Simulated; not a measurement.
Theory: DFT PBE, scalar-relativistic, plane waves, PAW. All cells share a 420 eV cutoff and Γ-centred k meshes spaced at most about 0.3 Å⁻¹ (about 0.25 or finer for metals, 2π included). Cells run with spin keep no moment; the others have no spin polarisation.

Each guess is relaxed in cell and atoms at zero pressure, on a coarse mesh first where it starts far from rest and then on a converged one. The steps can't lower the symmetry of the start, but it can rise. Energies are static (0 K, no zero-point motion).

Two unrelaxed guesses for TiGe2:

A.

```cif
data_structure
_symmetry_space_group_name_H-M 'P6/mmm'
_symmetry_Int_Tables_number 191
_cell_length_a 4.2004
_cell_length_b 4.2004
_cell_length_c 3.4461
_cell_angle_alpha 90.000
_cell_angle_beta 90.000
_cell_angle_gamma 120.000
_cell_volume 52.65
loop_
_atom_site_label
_atom_site_type_symbol
_atom_site_symmetry_multiplicity
_atom_site_Wyckoff_symbol
_atom_site_fract_x
_atom_site_fract_y
_atom_site_fract_z
_atom_site_occupancy
Ti1 Ti 1 b 0.00000 0.00000 0.50000 1
Ge1 Ge 2 d 0.33333 0.66667 0.50000 1
```

B.

```cif
data_structure
_symmetry_space_group_name_H-M 'P-3m1'
_symmetry_Int_Tables_number 164
_cell_length_a 3.9015
_cell_length_b 3.9015
_cell_length_c 4.6710
_cell_angle_alpha 90.000
_cell_angle_beta 90.000
_cell_angle_gamma 120.000
_cell_volume 61.58
loop_
_atom_site_label
_atom_site_type_symbol
_atom_site_symmetry_multiplicity
_atom_site_Wyckoff_symbol
_atom_site_fract_x
_atom_site_fract_y
_atom_site_fract_z
_atom_site_occupancy
Ti1 Ti 1 b 0.00000 0.00000 0.50000 1
Ge1 Ge 2 d 0.66667 0.33333 0.89831 1
```

Question: Which guess leads to the lower structure, and by how much?

Answer: B ends lower, by 0.31 eV/atom. A: P6/mmm at 17.6 Å³/atom → P6/mmm at 18.1 Å³/atom; B: P-3m1 at 20.5 Å³/atom → P6/mmm at 16.8 Å³/atom. Counting Ge atoms around Ti (those within 1.25 times the shortest such distance or 1.15 times the sum of covalent radii), the end of A has Ti 6 and the end of B has Ti 12. End of A. Conventional cell: a = 4.857 Å, c = 2.657 Å. Ti is surrounded by 2 Ti at 2.66 Å and 6 Ge at 2.80 Å; Ge is surrounded by 5 Ge at 2.66–2.80 Å and 3 Ti at 2.80 Å. End of B. Conventional cell: a = 4.654 Å, c = 2.680 Å. Ti has 2 Ti at 2.68 Å and 12 Ge at 3.00 Å; around Ge lie 5 Ge at 2.68–2.69 Å and 6 Ti at 3.00 Å.

Ends held by symmetry can be saddle points. Neither end is the lowest form computed: that has space group Fddd (No. 70), is reached from a cell as deposited in COD and lies 0.34 eV/atom below the better end. Some types were kept out of the candidates beforehand, so the set may lack a known form.
